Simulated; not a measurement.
LaSe:

```xyz
2
Lattice="0.0000 2.9469 2.9469 2.9469 0.0000 2.9469 2.9469 2.9469 0.0000" Properties=species:S:1:pos:R:3 pbc="T T T"
La    0.0000    0.0000    0.0000
Se    2.9469    2.9469    2.9469
```

The cell isn't the ideal one: volume scaled by 0.92.

* Program: an electronic-structure code
* Task: relaxation of cell and atoms
* Functional: r2SCAN
* Dispersion: D3(BJ)
* Potentials or basis: all-electron LAPW, scalar-relativistic
* Basis error allowed: 0.001 eV/atom
* k mesh: 8 × 8 × 8
* Occupations: fermi-dirac, width 0.05 eV
* Spin: no spin polarisation
* Hubbard terms: La f U = 7 eV

At the start: volume 25.59 Å³/atom.

How do energy, volume and symmetry change on relaxing?

Over 5 steps the energy falls by 90.9 meV/atom and the volume is 28.63 Å³/atom (+11.9 %); space group Fm-3m (No. 225, to 0.05 Å).

Step by step:
| step | energy change (eV) | largest force (eV/Å) | volume (Å³) |
| --- | --- | --- | --- |
| 1 | 0.0000 | 0.0000 | 51.19 |
| 2 | -0.1702 | 0.0000 | 59.04 |
| 3 | -0.1815 | 0.0000 | 57.60 |
| 4 | -0.1818 | 0.0000 | 57.27 |
| 5 | -0.1818 | 0.0000 | 57.27 |

Final structure:
```
La Se
1.0
     0.00000    3.05934    3.05934
     3.05934    0.00000    3.05934
     3.05934    3.05934    0.00000
La Se
1 1
Direct
  0.00000 0.00000 0.00000
  0.50000 0.50000 0.50000
```

Caveat: U is the effective U less J, on atomic orbitals that reach past the spheres; U without spin polarisation on a metal has little footing; pairwise dispersion overbinds metals, which lowers pressure and volume; the dispersion damping was fitted for another functional or another form of the correction.

The r2SCAN+D3(BJ)+U cell relaxation behind this (2 atoms in its input) took 53 s on 2 threads of Intel Xeon Platinum 8175M (Skylake/Cascade Lake), with a peak memory of 0.51 GiB. Command: `dft run input.yaml --threads 2 --pin off --max-ram 5120MiB --backend cpu --events-out ev --progress --plain --runs-dir out`. The host was shared with other jobs. The program was a development build.
